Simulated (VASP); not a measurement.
# AlGaN2: band structure with r2SCAN

Crystal: AlGaN2.

```
Ga Al N
1.0
     3.14528    0.00000    0.00000
    -1.57264    2.72389    0.00000
     0.00000    0.00000    5.09689
Ga Al N
1 1 2
Cartesian
  1.5726 0.9080 2.5340
  0.0000 0.0000 5.0931
  0.0000 0.0000 3.2017
  1.5726 0.9080 0.5699
```

The cell comes from a database or a generator and needn't be the stable form of this composition.

```
Program                : VASP 6.6.1
Task                   : band structure
Functional             : r2SCAN
Potentials or basis    : VASP PAW PBE potentials, release 64 (Ga_d, Al, N)
Cutoff                 : 520 eV
k mesh                 : 10 × 10 × 6
Occupations            : gaussian, width 0.02 eV
Spin                   : no spin polarisation
Ladder                 : gaps
Further INCAR settings : ALGO = Normal; EDIFF = 1e-06
```

* Pressure: 0.0 GPa
* Largest force: 0.025 eV/Å
* Band gap on the k mesh: 3.38 eV, direct
* Band gap along the path: 3.38 eV, direct

Forces on the atoms (eV/Å):
```
Ga   0.000  0.000  0.025
Al   0.000  0.000  0.002
N    0.000  0.000 -0.007
N    0.000  0.000 -0.019
```

Stress tensor (GPa, compression positive):
```
-0.01  0.00  0.00
 0.00 -0.01  0.00
 0.00  0.00  0.12
```

Levels at the corners of the path, in eV from the valence-band top:
```csv
point,band 9,band 10,band 11,band 12,band 13,band 14,band 15,band 16,band 17
Γ,-1.18,-1.18,-0.14,0.00,0.00,3.38,6.24,10.53,11.31
M,-4.74,-3.93,-2.54,-2.12,-0.91,5.84,6.40,7.43,10.67
M,-4.74,-3.93,-2.54,-2.12,-0.91,5.84,6.40,7.43,10.67
K,-5.19,-4.11,-2.94,-2.73,-2.69,5.51,8.97,9.02,9.52
K,-5.19,-4.11,-2.94,-2.73,-2.69,5.51,8.97,9.02,9.52
Γ,-1.18,-1.18,-0.14,0.00,0.00,3.38,6.24,10.53,11.31
Γ,-1.18,-1.18,-0.14,0.00,0.00,3.38,6.24,10.53,11.31
A,-3.14,-0.99,-0.99,-0.20,-0.20,5.46,6.31,9.74,10.51
A,-3.14,-0.99,-0.99,-0.20,-0.20,5.46,6.31,9.74,10.51
L,-5.81,-2.02,-1.92,-1.68,-1.47,5.11,5.63,8.48,9.81
L,-5.81,-2.02,-1.92,-1.68,-1.47,5.11,5.63,8.48,9.81
H,-5.05,-4.27,-4.03,-1.37,-1.13,7.20,7.58,7.94,8.28
H,-5.05,-4.27,-4.03,-1.37,-1.13,7.20,7.58,7.94,8.28
A,-3.14,-0.99,-0.99,-0.20,-0.20,5.46,6.31,9.74,10.50
L,-5.81,-2.02,-1.92,-1.68,-1.47,5.11,5.63,8.48,9.81
M,-4.74,-3.93,-2.54,-2.12,-0.91,5.84,6.40,7.43,10.74
K,-5.19,-4.11,-2.94,-2.73,-2.69,5.51,8.97,9.02,9.52
H,-5.05,-4.27,-4.03,-1.37,-1.13,7.20,7.58,7.94,8.28
```

Run time: 3.6 min on 1 thread of Intel(R) Xeon(R) Platinum 8488C (Sapphire Rapids), on a shared host, peak memory 0.23 GiB.

Caveat: the PAW data sets were made with another functional, which shifts forces and pressure a little. r2SCAN opens gaps a little over a GGA but as a rule still falls short of measured ones.
